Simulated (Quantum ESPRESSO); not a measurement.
Zr:

```
CELL_PARAMETERS angstrom
-1.81000 1.81000 1.81000
1.81000 -1.81000 1.81000
1.81000 1.81000 -1.81000
ATOMIC_POSITIONS crystal
Zr 0.00000 0.00000 0.00000
```

This isn't the form of Zr at room conditions, which is hcp.

Base run:

- Program: Quantum ESPRESSO 7.5
- Functional: PBEsol
- Potentials or basis: PseudoDojo 0.4.1 SR PBEsol standard
- Cutoff: 898 eV
- Density cutoff: 3592 eV
- k mesh: 10 × 10 × 10
- Occupations: fermi-dirac, width 0.05 eV
- Spin: no spin polarisation

Its results: band gap on the k mesh none (metal or under the smearing width); pressure -6.9 GPa.

Q: The run is repeated on the same cell with these changes: functional from PBEsol to LDA; potentials or basis from PseudoDojo 0.4.1 SR PBEsol standard to PseudoDojo 0.4.1 SR LDA standard; cutoff from 898 eV to 952 eV; density cutoff from 3592 eV to 3810 eV. What comes out?

A: Band gap on the k mesh none (metal or under the smearing width); pressure -9.7 GPa.

Wall time of the runs: LDA band structure, 17 s; PBEsol band structure, 18 s. They ran on one thread of Intel Xeon Platinum 8259CL (Skylake/Cascade Lake). The times give a sense of scale, and aren't a controlled comparison. The hosts were shared, so the times are rough.
